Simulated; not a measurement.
Computed with an electronic-structure code, not measured. Plane-wave DFT: an element X is put into a periodic supercell of the crystal below and the atoms relax. X is one of the candidates, and is told by the neutral defect's formation energy over the elements (uncorrected), its moments where the run had spin, and its relaxed neighbours, eight at most.

```
cell
1.0
     4.1572    0.0000    0.0000
    -2.0786    3.6003    0.0000
     0.0000    0.0000    7.7005
Gd Si Cu
2 2 2
Direct
  0.0000 0.0000 0.0000
  0.0000 0.0000 0.5000
  0.6667 0.3333 0.2499
  0.3333 0.6667 0.7501
  0.3333 0.6667 0.2500
  0.6667 0.3333 0.7500
```

| quantity | value |
| --- | --- |
| host atoms in supercell | 24 |
| functional | PBE |
| wave cutoff | 420 eV |
| k mesh | 3, 3, 3 |
| k shift | 0, 0, 0 mesh steps |
| gaussian smearing | 0.05 eV |
| start displacement | 0.03 angstrom |
| electrons started on | no chosen atoms |
| candidate elements | H, O, Na, Ti, Sr, Y |
| found formation energy | 3.24 eV |
| found moment change of cell | 3.51 muB |
| found absolute moment of cell | 60.71 muB |
| found largest move from host sites | 0.092 angstrom |
| found added atom moment | 1.03 muB |

```csv
supercell vector,supercell times a (host cell vectors),supercell times b (host cell vectors),supercell times c (host cell vectors)
A,0,0,1
B,2,0,0
C,0,2,0
```

```csv
change element,change kind,change place a (host cell vectors),change place b (host cell vectors),change place c (host cell vectors)
X,on Si,0.6667,0.3333,0.2499
```

```tsv
found neighbour element	found neighbour distance (angstrom)
Cu	2.492
Cu	2.492
Cu	2.492
```

Which element is X?

Ti.

Caveats: Gd without a U keeps its half-filled shell, but its 4f levels lie too near the Fermi level; open f or d shells may hold a state above the lowest; one random start near the defect, so other minima are possible; the supercell is small.

Wall times: PBE cell relaxation (6 atoms), 42 s; PBE single point (24 atoms), 50 s; PBE relaxation (24 atoms), 13 min. They ran on 8 threads of Arm Neoverse V1. Launch command: `dft run input.yaml --threads 8 --pin off --max-ram 14336MiB --backend cpu --events-out ev --progress --plain --runs-dir out`. Each time covers all that its run computed. The machines were shared, so the times are rough. The program was a development build.
